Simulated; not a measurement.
Input of a run:

The input input.yaml:

```yaml
crystal:
  lattice:
    - [2.97732247, 0.0, 0.0]
    - [0.0, 2.97732247, 0.0]
    - [0.0, 0.0, 2.97732247]
  atoms:
    - { symbol: Rh, position: [0.5, 0.5, 0.5] }
    - { symbol: Al, position: [0.0, 0.0, 0.0] }
hamiltonian:
  xc: pbe
  pseudopotentials: { kind: paw }
kpoints:
  mp_grid: { grid: [9, 9, 9] }
scf:
  occupations: { method: gaussian, width: 0.013 }
output:
  forces: true
  stress: true
  eigenvalues: true
  write_density: true
  write_potential: true
  elf: true
  volumetric_format: npy
```

Potentials or basis: built-in PAW.

Launch:

```bash
$ dft run input.yaml --threads 2 --pin off --max-ram 5632MiB --backend cpu --events-out ev --progress --plain --runs-dir out
```

Task: Estimate the pressure.

Result: 4.8 GPa.

Task: What does it give for the band gap on the k mesh?

Result: None (metal or under the smearing width).

The PBE single point behind this (2 atoms in its input) needed 0.77 s (wall time) on 2 threads of Arm Neoverse V1, with a peak memory of 0.27 GiB. The host was shared with other jobs. The program was a development build.
